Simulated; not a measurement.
# BN (P6_3mc), ideal shear of a crystal plane

All numbers below come from DFT PBEsol, scalar-relativistic, plane waves, PAW. Settings: plane waves to 420 eV, k-mesh 10×10×2 (Γ-centred), Gaussian smearing 0.05 eV. No spin polarisation. Energies are free energies at this smearing, counted from the undisturbed cell; pressure is positive in compression.

The starting cell (relaxed at this level; this wurtzite form isn't the usual structure):

```
CELL_PARAMETERS angstrom
-2.54101 0.00000 0.00000
-1.27051 -2.20058 0.00000
0.00000 0.00000 12.60989
ATOMIC_POSITIONS crystal
B 0.66667 0.66667 0.22904
B 0.66667 0.66667 0.56238
B 0.66667 0.66667 0.89571
B 0.33333 0.33333 0.06238
B 0.33333 0.33333 0.39571
B 0.33333 0.33333 0.72904
N 0.66667 0.66667 0.10422
N 0.66667 0.66667 0.43756
N 0.66667 0.66667 0.77089
N 0.33333 0.33333 0.93756
N 0.33333 0.33333 0.27089
N 0.33333 0.33333 0.60422
```

The cut lies on the cell's a–b face, a (0 0 1) plane (indices in the standard cell, whose axes needn't be the Cartesian ones shown) of area 5.59 Å², between layers 1.57 Å apart. Vector c is tilted by f times 1·a + 0·b (length 2.541 Å) with the atoms' Cartesian places fixed: one unrelaxed fault a cell. The traction is dγ/du, the slope of γ against the slip u in Å. Some rows repeat others by symmetry and weren't run.

| f | γ (mJ/m²) | traction (GPa) |
| --- | --- | --- |
| 0.0000 | 0 | 0.0 |
| 0.1000 | 530 | 41.5 |
| 0.2000 | 2073 | 78.4 |
| 0.3000 | 4370 | 97.8 |
| 0.4000 | 6709 | 77.5 |
| 0.5000 | 7798 | 0.0 |
| 0.6000 | 6709 | -77.5 |
| 0.7000 | 4370 | -97.8 |
| 0.8000 | 2073 | -78.4 |
| 0.9000 | 530 | -41.5 |

Problem. Read off the first barrier and the stress needed to climb it, and compare with Frenkel's sinusoid.

Solution. The first sampled maximum lies at f = 0.500, a slip of 1.27 Å, with γ ≈ 7798 mJ/m², which stands in for the unstable fault energy γ_us, and the steepest sampled slope before it is 97.8 GPa. A sinusoid γ = γ_us sin²(πu/λ) with its maximum there has λ = 2.54 Å and a largest slope πγ_us/λ = 96.4 GPa (1 mJ/m² per Å = 0.01 GPa). The stand-in is too high: the stress and forces give a traction of 37.2 GPa across the line at this point, so it is no saddle, and slip that bends off the line crosses lower.

Problem. Is there a metastable fault on this line?

Solution. Apart from points where γ returns to about zero, no local minimum shows among the samples, so at this sampling the line offers no fault for a dislocation to split on; a fault can still lie off the line.

The cut is rigid; relaxing the faces lowers these energies and usually the stresses.

Cost: 6 runs of about 0.88 core-minutes in all, on Intel Xeon 6975P-C (Granite Rapids) (shared hosts).